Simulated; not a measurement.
**HfO2: F interstitial**

Method: DFT PBE, scalar-relativistic, plane waves, PAW. (420 eV cutoff, 2×2×2 k-mesh, Gaussian smearing of 0.01 eV, collinear spin)

Host crystal, relaxed:

```xyz
6
Lattice="3.6043 0.0000 0.0000 0.0000 3.6043 0.0000 0.0000 0.0000 5.2640" Properties=species:S:1:pos:R:3 pbc="T T T"
Hf    1.8022    1.8022    2.6320
Hf    0.0000    0.0000    0.0000
O     0.0000    1.8022    3.6493
O     1.8022    0.0000    4.2467
O     1.8022    0.0000    1.6147
O     0.0000    1.8022    1.0173
```

Supercell of 24 atoms, rows in host cell vectors: -2 0 0; 0 2 0; 1 -1 -1. Atoms relax at the host's cell from a start displaced at random by 0.06 Å near the defect, so other minima may exist. The cell is small, so energies carry finite-size errors of tenths of an eV. The host's Kohn–Sham gap is 4.67 eV. Atoms are taken from and returned to the elements' standard states.

Spin-orbit coupling is left out, which matters for the bands and energies of heavy elements.

Defect: F interstitial at (0.000, 0.000, 0.500) of the host cell.

(1) What is the formation energy of the neutral defect?

(2) Does the neutral defect carry a moment, and how do its surroundings relax?

## Answers

(1) -0.31 eV.

(2) It changes the cell's moment by 1.00 μB. The nearest neighbours before are 4 O at 2.07 Å, 4 O at 2.42 Å; after relaxation the atoms near the site are 1 Hf at 2.21 Å, 1 Hf at 2.23 Å, 1 O at 2.27 Å, 1 Hf at 2.29 Å, 1 O at 2.40 Å, 1 O at 2.42 Å, 1 O at 2.49 Å, 1 O at 2.62 Å, 1 O at 2.64 Å, 1 O at 2.81 Å, 1 O at 2.82 Å; the largest move is 0.97 Å.

Run times: 5 of the runs behind this (inputs of 2 to 25 atoms) took 3.8 s to 2.4 min of wall time each (median 16 s), on 1 to 4 threads of AMD EPYC 9R45 (Zen 5) or Intel Xeon Platinum 8259CL (Skylake/Cascade Lake), where recorded. For example: PBE single point (24 atoms), 4.2 s on 4 threads; PBE relaxation (25 atoms), 2.4 min on 4 threads. This isn't a like-for-like benchmark. Some machines were shared, so the times are rough. The program was a development build.
